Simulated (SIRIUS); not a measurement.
# TiRu (Pm-3m) in SIRIUS: equation of state

Aim: energy against volume of TiRu in PBEsol, for its equilibrium volume and stiffness.

All numbers are computed with SIRIUS 7.10.0; they aren't measurements. Logs are shortened: lines on timing, memory, paths and dates and some standing lists are left out, and cuts for length are marked. The log counts tension as positive stress, the text compression.

### 1 Starting point

The structure is cubic, space group Pm-3m (No. 221). Conventional cell: a = 3.067 Å, b = 3.067 Å, c = 3.067 Å, α = 90.00°, β = 90.00°, γ = 90.00°. Ru (site symmetry m-3m) has 8 Ti at 2.66 Å as nearest neighbours. Around Ti (site symmetry m-3m) lie 8 Ru at 2.66 Å.

### 2 Single point, PBEsol, 13.56 Å³/atom (volume scaled by 0.94)

File sirius.json:

```json
{
  "control": {
    "processing_unit": "cpu",
    "verbosity": 2,
    "num_bands_to_print": 22,
    "print_forces": true,
    "print_stress": true
  },
  "parameters": {
    "electronic_structure_method": "pseudopotential",
    "xc_functionals": ["XC_GGA_X_PBE_SOL", "XC_GGA_C_PBE_SOL"],
    "gk_cutoff": 9.2,
    "pw_cutoff": 18.4,
    "ngridk": [9, 9, 9],
    "shiftk": [0, 0, 0],
    "smearing": "fermi_dirac",
    "smearing_width": 0.0018374661,
    "num_bands": 22,
    "num_mag_dims": 0,
    "num_dft_iter": 100,
    "energy_tol": 1e-08,
    "density_tol": 1e-06
  },
  "iterative_solver": {
    "type": "davidson",
    "min_tolerance": 1e-09,
    "tolerance_scale": [0.1, 0.25]
  },
  "mixer": {
    "type": "anderson",
    "beta": 0.7,
    "max_history": 8
  },
  "settings": {
    "tol_ne": 1e-10,
    "pseudo_grid_cutoff": 6.5
  },
  "unit_cell": {
    "lattice_vectors": [
      [5.677475396707, 0.0, 0.0],
      [0.0, 5.677475396707, 0.0],
      [0.0, 0.0, 5.677475396707]
    ],
    "atom_coordinate_units": "lattice",
    "atom_types": ["Ru", "Ti"],
    "atom_files": {
      "Ti": "Ti.json",
      "Ru": "Ru.json"
    },
    "atoms": {
      "Ru": [
        [0.0, 0.0, 0.0]
      ],
      "Ti": [
        [0.5, 0.5, 0.5]
      ]
    }
  }
}
```

Potentials or basis: PseudoDojo 0.4.1 PBEsol standard (scalar relativistic).

Started as:

```
$ upf_to_json Ti.upf
$ upf_to_json Ru.upf
$ OMP_NUM_THREADS=1 sirius.scf --input=sirius.json --output=out.json --task=0
```

The log of the run:

```text
[info] SIRIUS version : 7.10.0
[info] number of MPI ranks           : 1
[info] MPI grid                      : 1 1
[info] maximum number of OMP threads : 1
[fft] FFT context for density and potential
[fft] =====================================
[fft]   comm size                             : 1
[fft]   plane wave cutoff                     : 18.4
[fft]   grid size                             : 36 36 36   total : 46656
[fft]   grid limits                           : -17 18   -17 18   -17 18
[fft]   number of G-vectors within the cutoff : 9655
[fft]   local number of G-vectors             : 9655
[fft]   number of G-shells                    : 546
[fft] FFT context for coarse grid
[fft] =====================================
[fft]   comm size                             : 1
[fft]   plane wave cutoff                     : 18.4
[fft]   grid size                             : 36 36 36   total : 46656
[fft]   grid limits                           : -17 18   -17 18   -17 18
[fft]   number of G-vectors within the cutoff : 9655
[fft]   local number of G-vectors             : 9655
[fft]   number of G-shells                    : 546
[unit cell] lattice vectors
[unit cell]   a1 :       5.6774753967      0.0000000000      0.0000000000
[unit cell]   a2 :       0.0000000000      5.6774753967      0.0000000000
[unit cell]   a3 :       0.0000000000      0.0000000000      5.6774753967
[unit cell] reciprocal lattice vectors
[unit cell]   b1 :       1.1066864879      0.0000000000      0.0000000000
[unit cell]   b2 :       0.0000000000      1.1066864879      0.0000000000
[unit cell]   b3 :       0.0000000000      0.0000000000      1.1066864879
[unit cell] unit cell volume :       183.00619131 [a.u.^3]
[unit cell] 1/sqrt(omega)    :         0.07392088
[unit cell] MT volume        :         0.00000000 ( 0.00%)
[unit cell] IT volume        :       183.00619131 (100.00%)
[unit cell] number of atom types : 2
[unit cell] type id : 0 symbol : Ru mt_radius :  15.830000 num_atoms : 1
[unit cell] type id : 1 symbol : Ti mt_radius :  15.850000 num_atoms : 1
[unit cell] total number of atoms : 2
[unit cell] number of symmetry classes : 2
[unit cell] number of PAW atoms : 0
[unit cell] atom id  type id  class id             position                      vector_field
[unit cell] ------------------------------------------------------------------------------------------
[unit cell]      0        0        0      0.00000   0.00000   0.00000      0.00000   0.00000   0.00000
[unit cell]      1        1        1      0.50000   0.50000   0.50000      0.00000   0.00000   0.00000
[unit cell] atom id         position (Cartesian, a.u.)
[unit cell] ---------------------------------------------
[unit cell]      0       0.000000    0.000000    0.000000
[unit cell]      1       2.838738    2.838738    2.838738
[unit cell] class id : 0 atom id : 0
[unit cell] class id : 1 atom id : 1
[unit cell] minimum bond length:     4.916838
[unit cell] total number of pseudo wave-functions: 20
[... 334 lines left out ...]
[find] SCF correction                 :       0.00000624
[find] Total energy                   :    -160.37928622 (Ha),    -320.75857244 (Ry)
[find] Free energy (E-TS)             :    -160.37941780 (Ha),    -320.75883559 (Ry)
[find] band gap (eV)                  :       0.00000000
[find] Efermi                         :       0.75913192
[find] iteration : 12, RMS : 7.359514760113e-08, energy difference : 2.090416728606e-09
[find] Hartree energy of density residual : 1.221589523265e-12
[find] bands are converged : true
[find] iterative solver converged : true
[find] converged after 13 SCF iterations!
[find] Charges and magnetic moments
[find] --------------------------------------------------------------------------------
[find] total charge          : 28.000000
[find] Energy
[find] --------------------------------------------------------------------------------
[find] valence_eval_sum               :      -6.27371853
[find] <rho|V^{XC}>                   :     -23.82155884
[find] <rho|E^{XC}>                   :     -25.70747620
[find] <mag|B^{XC}>                   :       0.00000000
[find] <rho|V^{H}>                    :      50.30128460
[find] one-electron contribution      :     -32.75344430 (Ha),     -65.50688859 (Ry)
[find] hartree contribution           :      25.15064230
[find] xc contribution                :     -25.70747620
[find] ewald contribution             :    -127.06901426
[find] PAW contribution               :       0.00000000
[find] smearing (-TS)                 :      -0.00013158
[find] SCF correction                 :       0.00000624
[find] Total energy                   :    -160.37928622 (Ha),    -320.75857244 (Ry)
[find] Free energy (E-TS)             :    -160.37941780 (Ha),    -320.75883559 (Ry)
[find] band gap (eV)                  :       0.00000000
[find] Efermi                         :       0.75913192
[ground_state] === stress tensor components [kbar] ===
[ground_state] === stress_kin ===
[ground_state] -60110.591935    0.000000   -0.000000
[ground_state]     0.000000-60110.591935    0.000000
[ground_state]    -0.000000    0.000000-60110.591935
[ground_state] === stress_har ===
[ground_state] -13477.819905    0.000000   -0.000000
[ground_state]     0.000000-13477.819905    0.000000
[ground_state]    -0.000000    0.000000-13477.819905
[ground_state] === stress_ewald ===
[ground_state] 68094.216812    0.000000    0.000000
[ground_state]     0.00000068094.216812    0.000000
[ground_state]     0.000000    0.00000068094.216812
[ground_state] === stress_vloc ===
[ground_state] 13446.916330    0.000000    0.000000
[ground_state]     0.00000013446.916330   -0.000000
[ground_state]     0.000000   -0.00000013446.916330
[ground_state] === stress_xc ===
[ground_state] -2890.941791    0.000000    0.000000
[ground_state]     0.000000-2890.941791    0.000000
[ground_state]     0.000000    0.000000-2890.941791
[ground_state] === stress_core ===
[ground_state] 14042.291518    0.000000   -0.000000
[ground_state]     0.00000014042.291518    0.000000
[ground_state]    -0.000000    0.00000014042.291518
[ground_state] === stress_nonloc ===
[ground_state] -19213.901537    0.000000    0.000000
[ground_state]     0.000000-19213.901537   -0.000000
[ground_state]     0.000000   -0.000000-19213.901537
[ground_state] === stress_us_nl ===
[ground_state] -19213.901537    0.000000    0.000000
[ground_state]     0.000000-19213.901537   -0.000000
[ground_state]     0.000000   -0.000000-19213.901537
[ground_state] === stress_total ===
[ground_state]  -109.830507    0.000000   -0.000000
[ground_state]     0.000000 -109.830507    0.000000
[ground_state]    -0.000000    0.000000 -109.830507
[ground_state] ==== total Forces in Ha/bohr =====
[ground_state] atom:    0, force:       0.0000000      0.0000000      0.0000000
[ground_state] atom:    1, force:       0.0000000      0.0000000      0.0000000
[ground_state] ==== ultrasoft contribution from Qij =====
[ground_state] atom:    0, force:       0.0000000      0.0000000      0.0000000
[ground_state] atom:    1, force:       0.0000000      0.0000000      0.0000000
[ground_state] ==== non-local contribution from Beta-projector =====
[ground_state] atom:    0, force:       0.0000000      0.0000000      0.0000000
[ground_state] atom:    1, force:       0.0000000      0.0000000      0.0000000
[ground_state] ==== contribution from local potential =====
[ground_state] atom:    0, force:       0.0000000      0.0000000      0.0000000
[ground_state] atom:    1, force:       0.0000000      0.0000000      0.0000000
[ground_state] ==== contribution from core density =====
[ground_state] atom:    0, force:       0.0000000      0.0000000      0.0000000
[ground_state] atom:    1, force:       0.0000000      0.0000000      0.0000000
[ground_state] ==== Ewald forces from ions =====
[ground_state] atom:    0, force:       0.0000000      0.0000000      0.0000000
[ground_state] atom:    1, force:       0.0000000      0.0000000      0.0000000
[~DFT_ground_state] local op. applied: 22970
[~DFT_ground_state] evp. work count: 4260.46
[~DFT_ground_state] number of iterative solver steps: 1267
```

Wall time 38 s (1 thread of Arm Neoverse V2, shared host); peak memory 0.34 GiB.

Results:

* Free energy: -4364.1463 eV
* Pressure: 11.0 GPa
* Band gap on the k mesh: none (metal or under the smearing width)

### 3 Single point, PBEsol, 13.85 Å³/atom (volume scaled by 0.96)

Edit sirius.json of step 2 so:

```diff
@@ -39,5 +39,5 @@
     "lattice_vectors": [
-      [5.677475396707, 0.0, 0.0],
-      [0.0, 5.677475396707, 0.0],
-      [0.0, 0.0, 5.677475396707]
+      [5.717458935235, 0.0, 0.0],
+      [0.0, 5.717458935235, 0.0],
+      [0.0, 0.0, 5.717458935235]
     ],
```

Potentials or basis: PseudoDojo 0.4.1 PBEsol standard (scalar relativistic).

Started as:

```
$ upf_to_json Ti.upf
$ upf_to_json Ru.upf
$ OMP_NUM_THREADS=1 sirius.scf --input=sirius.json --output=out.json --task=0
```

Wall time 35 s (1 thread of Arm Neoverse V2, shared host); peak memory 0.34 GiB.

Results (log left out):

```
Free energy            : -4364.1755 eV
Pressure               : 5.3 GPa
Band gap on the k mesh : none (metal or under the smearing width)
```

### 4 Single point, PBEsol, 14.14 Å³/atom (volume scaled by 0.98)

Edit sirius.json of step 3 so:

```diff
@@ -39,5 +39,5 @@
     "lattice_vectors": [
-      [5.717458935235, 0.0, 0.0],
-      [0.0, 5.717458935235, 0.0],
-      [0.0, 0.0, 5.717458935235]
+      [5.756890932626, 0.0, 0.0],
+      [0.0, 5.756890932626, 0.0],
+      [0.0, 0.0, 5.756890932626]
     ],
```

Started as:

```
$ upf_to_json Ti.upf
$ upf_to_json Ru.upf
$ OMP_NUM_THREADS=1 sirius.scf --input=sirius.json --output=out.json --task=0
```

Run time: 38 s. Hardware: 1 thread of Arm Neoverse V2, shared host; peak memory 0.35 GiB.

The run converged. Its results:

```
Free energy            : -4364.1854 eV
Pressure               : 0.2 GPa
Band gap on the k mesh : none (metal or under the smearing width)
```

### 5 Single point, PBEsol, 14.71 Å³/atom (volume scaled by 1.02)

Edit sirius.json of step 4 so:

```diff
@@ -39,5 +39,5 @@
     "lattice_vectors": [
-      [5.756890932626, 0.0, 0.0],
-      [0.0, 5.756890932626, 0.0],
-      [0.0, 0.0, 5.756890932626]
+      [5.83417385819, 0.0, 0.0],
+      [0.0, 5.83417385819, 0.0],
+      [0.0, 0.0, 5.83417385819]
     ],
```

Potentials or basis: PseudoDojo 0.4.1 PBEsol standard (scalar relativistic).

Started as:

```
$ upf_to_json Ti.upf
$ upf_to_json Ru.upf
$ OMP_NUM_THREADS=1 sirius.scf --input=sirius.json --output=out.json --task=0
```

The log of the run:

```text
[info] SIRIUS version : 7.10.0
[info] number of MPI ranks           : 1
[info] MPI grid                      : 1 1
[info] maximum number of OMP threads : 1
[fft] FFT context for density and potential
[fft] =====================================
[fft]   comm size                             : 1
[fft]   plane wave cutoff                     : 18.4
[fft]   grid size                             : 40 40 40   total : 64000
[fft]   grid limits                           : -19 20   -19 20   -19 20
[fft]   number of G-vectors within the cutoff : 10408
[fft]   local number of G-vectors             : 10408
[fft]   number of G-shells                    : 585
[fft] FFT context for coarse grid
[fft] =====================================
[fft]   comm size                             : 1
[fft]   plane wave cutoff                     : 18.4
[fft]   grid size                             : 40 40 40   total : 64000
[... 394 lines left out ...]
[ground_state]     0.000000    0.000000-55155.483905
[ground_state] === stress_har ===
[ground_state] -13173.740928    0.000000   -0.000000
[ground_state]     0.000000-13173.740928   -0.000000
[ground_state]    -0.000000   -0.000000-13173.740928
[ground_state] === stress_ewald ===
[ground_state] 61068.015193    0.000000    0.000000
[ground_state]     0.00000061068.015193   -0.000000
[ground_state]     0.000000   -0.00000061068.015193
[ground_state] === stress_vloc ===
[ground_state] 14793.538961   -0.000000    0.000000
[ground_state]    -0.00000014793.538961   -0.000000
[ground_state]     0.000000   -0.00000014793.538961
[ground_state] === stress_xc ===
[ground_state] -2703.733500    0.000000    0.000000
[ground_state]     0.000000-2703.733500   -0.000000
[ground_state]     0.000000   -0.000000-2703.733500
[ground_state] === stress_core ===
[ground_state] 12938.718662    0.000000    0.000000
[ground_state]     0.00000012938.718662    0.000000
[ground_state]     0.000000    0.00000012938.718662
[ground_state] === stress_nonloc ===
[ground_state] -17682.341954    0.000000   -0.000000
[ground_state]     0.000000-17682.341954   -0.000000
[ground_state]    -0.000000   -0.000000-17682.341954
[ground_state] === stress_us_nl ===
[ground_state] -17682.341954    0.000000   -0.000000
[ground_state]     0.000000-17682.341954   -0.000000
[ground_state]    -0.000000   -0.000000-17682.341954
[ground_state] === stress_total ===
[ground_state]    84.972530   -0.000000   -0.000000
[ground_state]    -0.000000   84.972530    0.000000
[ground_state]    -0.000000    0.000000   84.972530
[ground_state] ==== total Forces in Ha/bohr =====
[ground_state] atom:    0, force:       0.0000000      0.0000000      0.0000000
[... 14 lines left out ...]
[ground_state] atom:    0, force:       0.0000000      0.0000000      0.0000000
[ground_state] atom:    1, force:       0.0000000      0.0000000      0.0000000
[~DFT_ground_state] local op. applied: 21846
[~DFT_ground_state] evp. work count: 4092.74
[~DFT_ground_state] number of iterative solver steps: 1150
```

It took 44 s on 1 thread of Arm Neoverse V2, shared host; peak memory 0.36 GiB.

What came out:

```
Free energy            : -4364.1545 eV
Pressure               : -8.5 GPa
Band gap on the k mesh : none (metal or under the smearing width)
```

### 6 Single point, PBEsol, 15.00 Å³/atom (volume scaled by 1.04)

Edit sirius.json of step 5 so:

```diff
@@ -39,5 +39,5 @@
     "lattice_vectors": [
-      [5.83417385819, 0.0, 0.0],
-      [0.0, 5.83417385819, 0.0],
-      [0.0, 0.0, 5.83417385819]
+      [5.872059165582, 0.0, 0.0],
+      [0.0, 5.872059165582, 0.0],
+      [0.0, 0.0, 5.872059165582]
     ],
```

Potentials or basis: PseudoDojo 0.4.1 PBEsol standard (scalar relativistic).

Started as:

```
$ upf_to_json Ti.upf
$ upf_to_json Ru.upf
$ OMP_NUM_THREADS=1 sirius.scf --input=sirius.json --output=out.json --task=0
```

It took 44 s on 1 thread of Arm Neoverse V2, shared host; peak memory 0.36 GiB.

Results (log left out):

```
Free energy            : -4364.1173 eV
Pressure               : -12.2 GPa
Band gap on the k mesh : none (metal or under the smearing width)
```

### 7 Single point, PBEsol, 15.29 Å³/atom (volume scaled by 1.06)

Edit sirius.json of step 6 so:

```diff
@@ -39,5 +39,5 @@
     "lattice_vectors": [
-      [5.872059165582, 0.0, 0.0],
-      [0.0, 5.872059165582, 0.0],
-      [0.0, 0.0, 5.872059165582]
+      [5.909461824828, 0.0, 0.0],
+      [0.0, 5.909461824828, 0.0],
+      [0.0, 0.0, 5.909461824828]
     ],
```

Started as:

```
$ upf_to_json Ti.upf
$ upf_to_json Ru.upf
$ OMP_NUM_THREADS=1 sirius.scf --input=sirius.json --output=out.json --task=0
```

Run time: 45 s. Hardware: 1 thread of Arm Neoverse V2, shared host; peak memory 0.36 GiB.

Results (log left out):

| Property | Result |
| --- | --- |
| Free energy | -4364.0675 eV |
| Pressure | -15.5 GPa |
| Band gap on the k mesh | none (metal or under the smearing width) |

### 8 Equation of state, PBEsol

Potentials or basis: PseudoDojo 0.4.1 PBEsol standard (scalar relativistic).

This step only gathers the single runs of the series.

What came out:

```
Equilibrium volume                      : 14.15 Å³/atom
Bulk modulus                            : 236 GPa
Pressure derivative of the bulk modulus : 4.4
```

Energy against volume, from the lowest point:
| volume (Å³/atom) | energy (meV/atom) |
| --- | --- |
| 13.559 | 19.54 |
| 13.848 | 4.92 |
| 14.136 | 0.00 |
| 14.425 | 3.80 |
| 14.713 | 15.42 |
| 15.002 | 34.05 |
| 15.290 | 58.95 |
